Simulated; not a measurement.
# Forms of MgAu: one energy to predict

The calculation used DFT PBE, scalar-relativistic, plane waves, PAW. All cells share a 420 eV cutoff and Γ-centred k meshes spaced at most about 0.3 Å⁻¹ (about 0.25 or finer for metals, 2π included). No spin polarisation.

Temperature and zero-point effects are left out. Rows are sorted by volume; energies count from the lowest form computed. Coordination counts all near atoms (those within 1.25 times the shortest distance at each site; a plus sign parts nearer from farther groups).

```
row                          form    source  atoms    coordination  V (Å³/atom)  gap on mesh (eV)  ΔE (meV/atom)
  1  caesium chloride type, Pm-3m       COD      2  Mg 8+6, Au 8+6         18.1                 0              0
  2                        P6/mmm  invented      2      Mg 8, Au 8         20.7                 0            640
  3         rock salt type, Fm-3m  invented      2      Mg 6, Au 6         21.0                 0              ?
  4                      P6_3/mmc  invented      4      Mg 5, Au 5         25.6                 0            390
  5                        P6/mmm  invented      4    Mg 8, Au 3+6         27.2                 0            505
  6       zinc blende type, F-43m  invented      2      Mg 4, Au 4         28.3                 0            585
```

The cell of row 3:

```cif
data_structure
_symmetry_space_group_name_H-M 'P 1'
_symmetry_Int_Tables_number 1
_cell_length_a 3.9035
_cell_length_b 3.9035
_cell_length_c 3.9035
_cell_angle_alpha 60.000
_cell_angle_beta 60.000
_cell_angle_gamma 60.000
_cell_volume 42.06
loop_
_atom_site_label
_atom_site_type_symbol
_atom_site_fract_x
_atom_site_fract_y
_atom_site_fract_z
_atom_site_occupancy
Mg1 Mg 0.00000 0.00000 0.00000 1
Au1 Au 0.50000 0.50000 0.50000 1
```

Q: How far above the lowest form does the open row lie?

A: 240 meV/atom, which puts it above row 1 and below row 4. Counting all near atoms, row 3 has Mg 6, Au 6 and the lowest form (row 1) has Mg 8+6, Au 8+6.

The lowest form is a structure that the Crystallography Open Database (COD) lists.

Spin–orbit coupling, which can matter for Au, is left out. Cells relaxed within their symmetry can be saddle points. Some candidate types were left out of the draw beforehand, so a known form may be missing.
